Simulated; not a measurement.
Input and command of a calculation (plane waves; scalar-relativistic PAW potentials unless the input names others):

```yaml
crystal:
  lattice:
    - [4.5744403909, 0.0, 0.0]
    - [-2.2872201955, 3.9615815866, 0.0]
    - [0.0, 0.0, 6.5665572496]
  atoms:
    - { symbol: Si, position: [0.1641680652, 0.8358319348, 0.8333333333] }
    - { symbol: Si, position: [0.3283361304, 0.1641680652, 0.1666666667] }
    - { symbol: Si, position: [0.8358319348, 0.6716638696, 0.5] }
    - { symbol: Si, position: [0.8358319348, 0.1641680652, 0.8333333333] }
    - { symbol: Si, position: [0.6716638696, 0.8358319348, 0.1666666667] }
    - { symbol: Si, position: [0.1641680652, 0.3283361304, 0.5] }
    - { symbol: Mo, position: [0.5054421766, -0.0148683029, 0.5] }
    - { symbol: Mo, position: [0.0, 0.5, 0.1666666667] }
    - { symbol: Mo, position: [0.5, 0.5, 0.8333333333] }
basis:
  ecutwfc: 420
kpoints:
  mp_grid: { grid: [12, 12, 6] }
hamiltonian:
  xc: pbesol
  pseudopotentials: { kind: nc }
scf:
  occupations: { method: gaussian, width: 0.15 }
  max_iter: 50
output:
  forces: true
  eigenvalues: true
  stress: true
magnetization:
  spin_polarized: true
  spin_orbit: true
```

```bash
dft run input.yaml --threads 2 --pin off --max-ram 5120MiB --backend cpu --events-out ev --progress --plain --runs-dir out
```

Problem. What is wrong with this input?

Solution. The program refuses it, because of spin-orbit coupling on scalar files and without noncollinear: true (magnetization: not typed → {"spin_polarized": true, "spin_orbit": true}; hamiltonian.pseudopotentials: not typed → {"kind": "nc"}). Without those keys it is accepted.

Abridged log:
```
Error: 2 input errors — fix all and re-run
  1. inconsistent input (magnetization.spin_orbit, magnetization.noncollinear): true requires noncollinear: true — spin–orbit coupling acts on 2-spinor wavefunctions; set both flags
  2. inconsistent input (magnetization.spin_orbit, hamiltonian.pseudopotentials.kind): true requires a fully-relativistic hamiltonian.pseudopotentials.kind (nc_fr or paw_fr), or kind: all_electron without datasets and paw, which then solves Dirac's equation on LAPW. paw_fr resolves this project's PAW files (source: dft) by j as it reads them
```